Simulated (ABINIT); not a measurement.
Crystal: TiSe2.

```
Se Ti
1.0
     3.53600    0.00000    0.00000
    -1.76800    3.06227    0.00000
     0.00000    0.00000    6.00400
Se Ti
2 1
Direct
  0.66667 0.33333 0.74480
  0.33333 0.66667 0.25520
  0.00000 0.00000 0.00000
```

Base run:

```yaml
Program: ABINIT 10.8.3 (patched build)
Functional: HCTH407
Potentials_or_basis: JTH PAW PBE v2.0
Cutoff: 408 eV
k_mesh: 9 × 9 × 5
Occupations: fermi-dirac, width 0.05 eV
Spin: no spin polarisation
```

Its results: band gap on the k mesh none (metal or under the smearing width); pressure 3.3 GPa; largest force 0.280 eV/Å.

Q: The run is repeated on the same cell with these changes: functional from HCTH407 to LDA-Teter; potentials or basis from JTH PAW PBE v2.0 to JTH PAW LDA v2.0. What comes out?

A: Band gap on the k mesh none (metal or under the smearing width); pressure -4.6 GPa; largest force 0.257 eV/Å.

Caveats: the PAW data sets were made with another functional, which shifts forces and pressure a little (some runs).

Wall times with 3 atoms in the input: LDA-Teter band structure, 61 s; HCTH407 band structure, 78 s. They ran on one thread of Arm Neoverse V1. Launch command: `abinit run.abi > log 2>&1`. This isn't a like-for-like benchmark. The hosts were shared with other jobs, which can slow a run.
